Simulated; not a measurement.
Runs of the program on LiCl. It takes space group Fm-3m (No. 225, cubic). Conventional cell: a = 5.130 Å, b = 5.130 Å, c = 5.130 Å, α = 90.00°, β = 90.00°, γ = 90.00°. Cl (site symmetry m-3m) is surrounded by 6 Li at 2.56 Å. Li (site symmetry m-3m) has 6 Cl at 2.56 Å as nearest neighbours.

```tsv
task	level	potentials or basis	k mesh	cutoff (eV)	basis error allowed	gap on the mesh (eV)	pressure (GPa)	V0 of scaled cells (Å³/atom)	B0 (GPa)
equation of state	PBEsol	all-electron LAPW, scalar-relativistic	9 × 9 × 9	-	0.001 eV/atom	-	-	16.23	35
equation of state	PBE	all-electron LAPW, scalar-relativistic	9 × 9 × 9	-	0.0005 eV/atom	-	-	(a)	32
single point	PBE	all-electron PAW datasets made for the crystal	6 × 6 × 6	200	-	6.33	0.4	-	-
equation of state	r2SCAN	all-electron LAPW, scalar-relativistic	9 × 9 × 9	-	0.001 eV/atom	-	-	(c)	35
band structure	r2SCAN	all-electron LAPW, scalar-relativistic	9 × 9 × 9	161	0.001 eV/atom	(b)	-0.4	-	-
band structure	PBEsol	all-electron LAPW, scalar-relativistic	9 × 9 × 9	160	0.001 eV/atom	6.12	-1.3	-	-
single point	PBE0	all-electron PAW datasets made for the crystal	6 × 6 × 6	220	-	8.44	-0.4	-	-
single point	PBE	all-electron LAPW, scalar-relativistic	9 × 9 × 9	161	0.001 eV/atom	6.33	0.4	-	-
```

Alike in all rows: no spin polarisation; cell as given; smearing fermi-dirac 0.05 eV.

Q: Fill in the values left out.

A: (a) 17.08; (b) 7.23; (c) 16.70.

Caveats: an odd mesh through Γ misses points on the zone boundary, where band edges often lie (some runs).

The runs don't all hold the same shells in valence.

Wall time of the runs with 2 atoms in the input: PBE single point (2 runs), 2.5 to 3.1 s each; PBEsol band structure, 4.6 s; r2SCAN band structure, 5.6 s; PBEsol equation of state, 16 s; r2SCAN equation of state, 20 s; PBE equation of state, 25 s; PBE0 single point, 32 s. They ran on one thread of various AMD EPYC, Arm Neoverse and Intel Xeon processors. The times give a sense of scale, and aren't a controlled comparison. The hosts were shared with other jobs. The program was a development build.
